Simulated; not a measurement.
Theory: DFT PBE, scalar-relativistic, plane waves, PAW, and for the lanthanide a 4f-in-core norm-conserving potential. All cells share a 690 eV cutoff and Γ-centred k meshes spaced about 0.3 Å⁻¹ or finer (0.25 for metals, 2π included). No spin polarisation. Cell and atoms relax within the symmetry of the start, first on a coarse mesh.

One candidate of a structure search for SmAg was a random cell (P4/nmm), with a guessed size:

Space group P4/nmm:1 (No. 129). a = 3.567 Å, b = 3.567 Å, c = 7.753 Å, α = 90.00°, β = 90.00°, γ = 90.00°
| atom | site | symmetry | x | y | z |
| --- | --- | --- | --- | --- | --- |
| Sm | 2c | 4mm | 0.0000 | 0.5000 | 0.0218 |
| Ag | 2c | 4mm | 0.0000 | 0.5000 | 0.3447 |

**Question.** Where does the relaxation end?

**Answer.** It goes from P4/nmm at 24.7 Å³/atom to P4/nmm at 25.7 Å³/atom. Conventional cell: a = 3.757 Å, c = 7.296 Å. Sm has 5 Ag at 3.15–3.16 Å, 8 Sm at 3.61–3.76 Å and 1 Ag at 4.15 Å; around Ag lie 4 Ag at 3.02 Å, 5 Sm at 3.15–3.16 Å, 4 Ag at 3.76 Å and 1 Sm at 4.15 Å.

```
Sm Ag
1.0
     3.75666    0.00000    0.00000
     0.00000    3.75666    0.00000
     0.00000    0.00000    7.29551
Sm Ag
2 2
Direct
  0.00000 0.50000 0.83260
  0.50000 0.00000 0.16740
  0.00000 0.50000 0.40126
  0.50000 0.00000 0.59874
```

**Question.** Compare it with the best structure found for SmAg at this level.

**Answer.** It lies 110 meV/atom above the lowest cell, into which a cell as deposited in COD also relaxes. That cell is of the caesium chloride type. Space group Pm-3m (No. 221), cubic, a = 3.702 Å. Sm is surrounded by 8 Ag at 3.21 Å and 6 Sm at 3.70 Å; Ag has 8 Sm at 3.21 Å and 6 Ag at 3.70 Å. Counting all near atoms (those within 1.25 times the shortest distance at each site; a plus sign parts nearer from farther groups), the guess's end has Sm 5+8, Ag 9+4 and the lowest cell has Sm 8+6, Ag 8+6. The lowest cell has 25.4 Å³/atom and no gap on its mesh; the guess's end has none either.

The guess's end is held by its symmetry and can be a saddle point. Forms with larger cells weren't tried and may lie lower. Some types were kept out of the candidates beforehand, so the set may lack a known form.

The lanthanide is trivalent by construction, without f bands, f moments or other valences.

Cost: 5 of the runs behind this (PBE cell relaxation; inputs of 2 to 4 atoms) took 22 s to 1.9 min of wall time each (median 33 s), on one thread of Arm Neoverse V2. Launch command: `dft run input.yaml --threads 1 --pin off --max-ram 2816MiB --backend cpu --events-out ev --progress --plain --runs-dir out`. The hosts were shared, and the program was a development build.
